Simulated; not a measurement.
GeSe:

```
Se Ge
1.0
    10.79000    0.00000    0.00000
     0.00000    3.82000    0.00000
     0.00000    0.00000    4.38000
Se Ge
4 4
Direct
  0.14800 0.25000 0.50300
  0.64800 0.25000 0.99700
  0.35200 0.75000 0.00300
  0.85200 0.75000 0.49700
  0.87900 0.25000 0.10600
  0.37900 0.25000 0.39400
  0.62100 0.75000 0.60600
  0.12100 0.75000 0.89400
```

| Property | Result |
| --- | --- |
| Program | unnamed code |
| Task | relaxation of cell and atoms |
| Functional | revPBE |
| Dispersion | D4 |
| Potentials or basis | built-in PAW |
| Cutoff | 420 eV (not typed: the program's choice for these potentials) |
| k mesh | 3 × 7 × 6 |
| Occupations | fermi-dirac, width 0.05 eV |
| Spin | no spin polarisation |

At the start: volume 22.57 Å³/atom.

Problem. Where does the relaxation end?

Solution. It ends after 7 steps and the volume is 21.99 Å³/atom (-2.6 %); space group Pnma (No. 62, to 0.05 Å).

The path:
| step | energy change (eV) | largest force (eV/Å) | volume (Å³) |
| --- | --- | --- | --- |
| 1 | 0.0000 | 0.2593 | 180.53 |
| 2 | -0.0286 | 0.1641 | 178.04 |
| 3 | -0.0476 | 0.0330 | 175.11 |
| 4 | -0.0475 | 0.0171 | 176.96 |
| 5 | -0.0492 | 0.0169 | 175.89 |
| 6 | -0.0494 | 0.0067 | 175.92 |
| 7 | -0.0488 | 0.0067 | 175.92 |

Final structure:
```yaml
crystal:
  lattice:
    - [10.71555, 0.00000, 0.00000]
    - [0.00000, 3.85158, 0.00000]
    - [0.00000, 0.00000, 4.26251]
  atoms:
    - { symbol: Se, position: [0.14400, 0.25000, 0.49722] }
    - { symbol: Se, position: [0.64400, 0.25000, 0.00278] }
    - { symbol: Se, position: [0.35600, 0.75000, 0.99722] }
    - { symbol: Se, position: [0.85600, 0.75000, 0.50278] }
    - { symbol: Ge, position: [0.88085, 0.25000, 0.10154] }
    - { symbol: Ge, position: [0.38085, 0.25000, 0.39846] }
    - { symbol: Ge, position: [0.61915, 0.75000, 0.60154] }
    - { symbol: Ge, position: [0.11915, 0.75000, 0.89846] }
```

Caveat: the plane-wave basis is chosen anew once the cell has moved, so the energies of steps on either side of that aren't comparable; the PAW data sets come from PBE, with cores solved anew for the run's functional, which leaves a small shift of forces and pressure.

The revPBE+D4 cell relaxation behind this (8 atoms in its input) took 81 s (wall time) on 4 threads of Intel Xeon at 2.7 GHz, with a peak memory of 0.85 GiB. Launch command: `dft run input.yaml --threads 4 --pin off --max-ram 11264MiB --backend cpu --events-out ev --progress --plain --runs-dir out`. The host was shared, and the program was a development build.
